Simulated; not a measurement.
# LuSe: one cell under several functionals, part 2 of 2

Aim: hold the geometry of LuSe and change the functional (LDA, PBEsol, r²SCAN), with LAPW and PAW, to see how pressure and electronic structure move. Some runs scale the volume too.

Several functionals; a database cell (COD). Earlier steps stand in the parts before.

### Step 7. PBEsol, PAW

Input file input.yaml:

```yaml
crystal:
  lattice:
    - [0.0, 2.788, 2.788]
    - [2.788, 0.0, 2.788]
    - [2.788, 2.788, 0.0]
  atoms:
    - { symbol: Lu, position: [0.0, 0.0, 0.0] }
    - { symbol: Se, position: [0.5, 0.5, 0.5] }
kpoints:
  mp_grid: { grid: [7, 7, 7] }
  band_path:
    path:
      - [0.0, 0.0, 0.0]
      - [0.5, 0.0, 0.5]
      - [0.625, 0.25, 0.625]
      - [0.375, 0.375, 0.75]
      - [0.0, 0.0, 0.0]
      - [0.5, 0.5, 0.5]
      - [0.5, 0.25, 0.75]
      - [0.5, 0.0, 0.5]
    npoints: 5
scf:
  occupations: { method: fermi_dirac, width: 0.03 }
hamiltonian:
  xc: pbesol
  pseudopotentials: { kind: paw }
output:
  forces: true
  stress: true
  eigenvalues: true
  efg: { contact_densities: true }
```

The log of the run, shortened:

```text
Lu: output.efg is read without spin–orbit coupling, which moves field gradients at and beside such atoms by some per cent and up to a factor of two; PAW files take it under magnetization.noncollinear and magnetization.spin_orbit
[...]
Pseudopotentials: kind: paw
Pseudopotential: Lu, paw, valence charge 25, recommended cutoff 420 eV (normal)
Pseudopotential: Se, paw, valence charge 16, recommended cutoff 420 eV (normal)
Functional definition: PBEsol
[...]
Crystal: 2 atoms, lattice volume = 43.342 Å³
Basis set: ecut = 420 eV, 869 PW (Γ), exchange–correlation on 54×54×54 points (8 copies of the dense FFT grid, shifted against one another)
Bands: 25, of which v1, the nominal top of the filled ones, is band 21 counted from 1 (20 counted from 0)
Symmetry: 48 space group operations
Space group: Fm-3m (ITA 225), of the structure as read, at distance tolerance 3.5e-5 Å
k-points: 20 of 343
[...]
Free energy (F): -20038.926894 eV
[...]
E sigma→0 (E₀):  -20038.924963 eV
Entropy (-TS):   -0.003861 eV (-1.930 meV/atom)
Fermi energy:    16.187841 eV
[...]
--- Forces (eV/Å), atoms counted from 1 ---
  atom   1  Lu    -0.00000000     0.00000000    -0.00000000
  atom   2  Se    -0.00000000     0.00000000     0.00000000
[...]
--- Stress (GPa, compression-positive) ---
       -1.110758      -0.000000       0.000000
       -0.000000      -1.110758      -0.000000
        0.000000      -0.000000      -1.110758
  P = ⅓ Tr σ = -1.1108 GPa (-11.108 kbar)
--- PAW observables at the nuclei: V_zz in 10²¹ V/m², potentials from the cell's mean, atoms counted from 1 ---
  atom   1  Lu V_zz =    +0.000000   η = 0.0000   by run symmetry: forbidden
            electrostatic potential = -13870.352135 V   contact ρ = 6955968.676065 e/Å³
  atom   2  Se V_zz =    -0.000000   η = 0.0000   by run symmetry: forbidden
            electrostatic potential = -4716.255951 V   contact ρ = 262383.564656 e/Å³
--- Band table (eV; the first three rows and the last of 20) ---
[... band rows left out ...]
[...]
```

Run time: 6.1 s. Hardware: 1 thread, shared host.

In short: pressure -1.11 GPa; no gap.

### Step 8. PBEsol, LAPW, volume × 0.96

Input file input.yaml:

```yaml
crystal:
  lattice:
    - [0.0, 2.7503197053, 2.7503197053]
    - [2.7503197053, 0.0, 2.7503197053]
    - [2.7503197053, 2.7503197053, 0.0]
  atoms:
    - { symbol: Lu, position: [0.0, 0.0, 0.0] }
    - { symbol: Se, position: [0.5, 0.5, 0.5] }
kpoints:
  mp_grid: { grid: [7, 7, 7] }
scf:
  occupations: { method: fermi_dirac, width: 0.03 }
hamiltonian:
  xc: pbesol
  pseudopotentials: { kind: all_electron, lapw: { basis_error: 0.0005 } }
output:
  forces: true
  stress: true
  eigenvalues: true
```

The log of the run, shortened:

```text
LAPW: plane waves up to 8.609 Å⁻¹, error target 5.0e-4 eV per atom; small_component_spin mean_spin; Se in spheres of 1.289 Å, 24 of its electrons in bands, Dirac shells []; Lu in spheres of 1.462 Å, 41 of its electrons in bands, Dirac shells []
[...]
[... 4 set-up lines as earlier in the session ...]
[...]
Crystal: 2 atoms, lattice volume = 41.608 Å³
Basis set: ecut = 282.359223706052 eV, 459 PW (Γ), exchange–correlation at level 2
Bands: 39, of which v1, the nominal top of the filled ones, is band 33 counted from 1 (32 counted from 0)
[... 2 set-up lines as earlier in the session ...]
k-points: 20 of 343
[...]
SCF iter   1: F=—  HF=-462206.306363 eV  |F-HF|=—  |Δ(HF+E_count)|=         —  Δρ=1.99e-2  dr2=3.16e-1  ethr=4.85e-4  ⟨swp⟩=2.3  Hψ=4743  notcnv=0
[...]
the basis was enlarged: its passes take 50.6 KiB over the memory plan, 1 of 1 planned eigensolver slots
[...]
SCF iter   8: F=-462206.176012 eV  HF=-462206.176012 eV  |F-HF|=2.91e-10  |Δ(HF+E_count)|=   1.48e-7  Δρ=3.62e-6  dr2=3.43e-9  ethr=3.32e-10  ⟨swp⟩=3.0  Hψ=2385  notcnv=0
[...]
SCF converged after 8 iterations
Free energy (F): -462206.176012 eV
[...]
E sigma→0 (E₀):  -462206.173987 eV
Entropy (-TS):   -0.004049 eV (-2.025 meV/atom)
Fermi energy:    18.136354 eV
[...]
--- Forces (eV/Å), atoms counted from 1 ---
  atom   1  Lu     0.00000000    -0.00000000    -0.00000000
  atom   2  Se    -0.00000000     0.00000000     0.00000000
[...]
--- Stress (GPa, compression-positive) ---
        2.824683       0.000000       0.000000
        0.000000       2.824683       0.000000
        0.000000       0.000000       2.824683
  P = ⅓ Tr σ = 2.8247 GPa (28.247 kbar)
--- Band table (eV; the first three rows and the last of 20) ---
[...]
```

Wall time 11 s (1 thread, shared host).

Result: pressure 2.82 GPa; no gap.

### Step 9. PBEsol, PAW, volume × 0.96

input.yaml, as its differences from that of step 8:

```diff
@@ -14,3 +14,3 @@
   xc: pbesol
-  pseudopotentials: { kind: all_electron, lapw: { basis_error: 0.0005 } }
+  pseudopotentials: { kind: paw }
 output:
@@ -19 +19,2 @@
   eigenvalues: true
+  efg: { contact_densities: true }
```

The log of the run, shortened:

```text
Lu: output.efg is read without spin–orbit coupling, which moves field gradients at and beside such atoms by some per cent and up to a factor of two; PAW files take it under magnetization.noncollinear and magnetization.spin_orbit
[...]
[... 4 set-up lines as earlier in the session ...]
[...]
Crystal: 2 atoms, lattice volume = 41.608 Å³
Basis set: ecut = 420 eV, 869 PW (Γ), exchange–correlation on 54×54×54 points (8 copies of the dense FFT grid, shifted against one another)
Bands: 25, of which v1, the nominal top of the filled ones, is band 21 counted from 1 (20 counted from 0)
[... 2 set-up lines as earlier in the session ...]
k-points: 20 of 343
[...]
Free energy (F): -20038.918488 eV
[...]
E sigma→0 (E₀):  -20038.916463 eV
Entropy (-TS):   -0.004050 eV (-2.025 meV/atom)
Fermi energy:    16.894746 eV
[...]
--- Forces (eV/Å), atoms counted from 1 ---
  atom   1  Lu    -0.00000000    -0.00000000    -0.00000000
  atom   2  Se     0.00000000    -0.00000000     0.00000000
[...]
--- Stress (GPa, compression-positive) ---
        2.813018       0.000000       0.000000
       -0.000000       2.813018      -0.000000
       -0.000000       0.000000       2.813018
  P = ⅓ Tr σ = 2.8130 GPa (28.130 kbar)
--- PAW observables at the nuclei: V_zz in 10²¹ V/m², potentials from the cell's mean, atoms counted from 1 ---
  atom   1  Lu V_zz =    -0.000000   η = 0.0000   by run symmetry: forbidden
            electrostatic potential = -13871.223526 V   contact ρ = 6955973.577175 e/Å³
  atom   2  Se V_zz =    -0.000000   η = 0.0000   by run symmetry: forbidden
            electrostatic potential = -4717.026431 V   contact ρ = 262382.661958 e/Å³
--- Band table (eV; the first three rows and the last of 20) ---
[... band rows left out ...]
[...]
```

Run time: 5.1 s. Hardware: 1 thread, shared host.

Read from it: pressure 2.81 GPa; no gap.

### Step 10. r²SCAN, LAPW

Input file input.yaml:

```yaml
crystal:
  lattice:
    - [0.0, 2.788, 2.788]
    - [2.788, 0.0, 2.788]
    - [2.788, 2.788, 0.0]
  atoms:
    - { symbol: Lu, position: [0.0, 0.0, 0.0] }
    - { symbol: Se, position: [0.5, 0.5, 0.5] }
kpoints:
  mp_grid: { grid: [7, 7, 7] }
  band_path:
    path:
      - [0.0, 0.0, 0.0]
      - [0.5, 0.0, 0.5]
      - [0.625, 0.25, 0.625]
      - [0.375, 0.375, 0.75]
      - [0.0, 0.0, 0.0]
      - [0.5, 0.5, 0.5]
      - [0.5, 0.25, 0.75]
      - [0.5, 0.0, 0.5]
    npoints: 5
scf:
  occupations: { method: fermi_dirac, width: 0.03 }
hamiltonian:
  xc: r2scan
  pseudopotentials: { kind: all_electron, lapw: { basis_error: 0.0005 } }
output:
  forces: true
  stress: true
  eigenvalues: true
```

The log of the run, shortened:

```text
LAPW: plane waves up to 8.456 Å⁻¹, error target 5.0e-4 eV per atom; small_component_spin mean_spin; Se in spheres of 1.305 Å, 24 of its electrons in bands, Dirac shells []; Lu in spheres of 1.483 Å, 41 of its electrons in bands, Dirac shells []
[...]
[... 3 set-up lines as earlier in the session ...]
Functional definition: r2SCAN
[...]
Crystal: 2 atoms, lattice volume = 43.342 Å³
Basis set: ecut = 272.4127395406368 eV, 459 PW (Γ), exchange–correlation at level 3
Bands: 39, of which v1, the nominal top of the filled ones, is band 33 counted from 1 (32 counted from 0)
[... 2 set-up lines as earlier in the session ...]
k-points: 20 of 343
[...]
the basis was enlarged: its passes take 3.4 MiB over the memory plan, 1 of 1 planned eigensolver slots
[...]
SCF iter   8: F=-462426.078115 eV  HF=-462426.078115 eV  |F-HF|=5.37e-8  |Δ(HF+E_count)|=   9.39e-8  Δρ=1.04e-5  dr2=5.87e-8  dr2_τ=8.13e-9  ethr=6.40e-10  ⟨swp⟩=3.0  Hψ=2514  notcnv=0
[...]
NSCF: frozen V_eff on 36 k-points
SCF converged after 8 iterations
Free energy (F): -462426.078115 eV
[...]
E sigma→0 (E₀):  -462426.076069 eV
Entropy (-TS):   -0.004092 eV (-2.046 meV/atom)
Fermi energy:    17.745467 eV
[...]
--- Forces (eV/Å), atoms counted from 1 ---
  atom   1  Lu     0.00000000    -0.00000000    -0.00000000
  atom   2  Se    -0.00000000     0.00000000    -0.00000000
[...]
--- Stress (GPa, compression-positive) ---
        1.597439       0.000000      -0.000000
        0.000000       1.597439       0.000000
       -0.000000       0.000000       1.597439
  P = ⅓ Tr σ = 1.5974 GPa (15.974 kbar)
--- Band table (eV; the first three rows and the last of 20) ---
[...]
```

Wall time 22 s (1 thread, shared host).

In short: pressure 1.60 GPa; no gap.

### Step 11. r²SCAN, PAW

input.yaml, as its differences from that of step 10:

```diff
@@ -25,3 +25,3 @@
   xc: r2scan
-  pseudopotentials: { kind: all_electron, lapw: { basis_error: 0.0005 } }
+  pseudopotentials: { kind: paw }
 output:
@@ -30 +30,2 @@
   eigenvalues: true
+  efg: { contact_densities: true }
```

The log of the run, shortened:

```text
Lu: output.efg is read without spin–orbit coupling, which moves field gradients at and beside such atoms by some per cent and up to a factor of two; PAW files take it under magnetization.noncollinear and magnetization.spin_orbit
[...]
[... 1 set-up line as earlier in the session ...]
Pseudopotential: Lu, paw, valence charge 25, recommended cutoff 500 eV (meta_gga)
Pseudopotential: Se, paw, valence charge 16, recommended cutoff 500 eV (meta_gga)
[... 1 set-up line as earlier in the session ...]
[...]
Crystal: 2 atoms, lattice volume = 43.342 Å³
Basis set: ecut = 500 eV, 1067 PW (Γ), exchange–correlation on 120×120×120 points (64 copies of the dense FFT grid, shifted against one another)
Bands: 25, of which v1, the nominal top of the filled ones, is band 21 counted from 1 (20 counted from 0)
[... 2 set-up lines as earlier in the session ...]
[...]
Free energy (F): -20225.358230 eV
[...]
E sigma→0 (E₀):  -20225.356184 eV
Entropy (-TS):   -0.004092 eV (-2.046 meV/atom)
Fermi energy:    16.568795 eV
[...]
--- Forces (eV/Å), atoms counted from 1 ---
  atom   1  Lu    -0.00000000     0.00000000    -0.00000000
  atom   2  Se    -0.00000000     0.00000000     0.00000000
[...]
--- Stress (GPa, compression-positive) ---
        1.623752      -0.000000      -0.000000
       -0.000000       1.623752       0.000000
        0.000000      -0.000000       1.623752
  P = ⅓ Tr σ = 1.6238 GPa (16.238 kbar)
--- PAW observables at the nuclei: V_zz in 10²¹ V/m², potentials from the cell's mean, atoms counted from 1 ---
  atom   1  Lu V_zz =    -0.000000   η = 0.0000   by run symmetry: forbidden
            electrostatic potential = -13871.295350 V   contact ρ = 6961498.509530 e/Å³
  atom   2  Se V_zz =    +0.000000   η = 0.0000   by run symmetry: forbidden
            electrostatic potential = -4716.997693 V   contact ρ = 262642.934876 e/Å³
--- Band table (eV; the first three rows and the last of 20) ---
[... band rows left out ...]
[...]
```

Wall time 9.6 s (1 thread, shared host).

Result: pressure 1.62 GPa; no gap.

### Step 12. Functionals side by side

| run | pressure (GPa) | SCF cycles, all passes |
| --- | --- | --- |
| LDA, LAPW | -3.99 | 8 |
| LDA, PAW | -3.99 | 6 |
| LDA, LAPW, volume × 1.04 | -6.81 | 8 |
| LDA, PAW, volume × 1.04 | -6.81 | 6 |
| PBEsol, LAPW | -1.10 | 8 |
| PBEsol, PAW | -1.11 | 6 |
| PBEsol, LAPW, volume × 0.96 | 2.82 | 8 |
| PBEsol, PAW, volume × 0.96 | 2.81 | 7 |
| r²SCAN, LAPW | 1.60 | 8 |
| r²SCAN, PAW | 1.62 | 6 |

### Step 13. Outcome

What follows sums up all 2 parts.

```
                             quantity      value
                 pressure, LDA (LAPW)  -3.99 GPa
              pressure, PBEsol (LAPW)  -1.10 GPa
              pressure, r²SCAN (LAPW)   1.60 GPa
   pressure, LDA, LAPW, volume × 1.04  -6.81 GPa
pressure, PBEsol, LAPW, volume × 0.96   2.82 GPa
```

**Reading.** LAPW pressures run LDA (-4.0 GPa) < PBEsol (-1.1 GPa) < r²SCAN (1.6 GPa); a lower pressure means a smaller equilibrium volume. A straight line through the two PBEsol volumes puts zero pressure near 21.43 Å³/atom. Over the pairs set side by side here (LDA, LDA, PBEsol, PBEsol, r²SCAN), PAW stays within 0.03 GPa of LAPW. Spin-orbit coupling is left out, though the cell holds Lu; in elements this heavy it can shift bands and gaps by tenths of an eV.
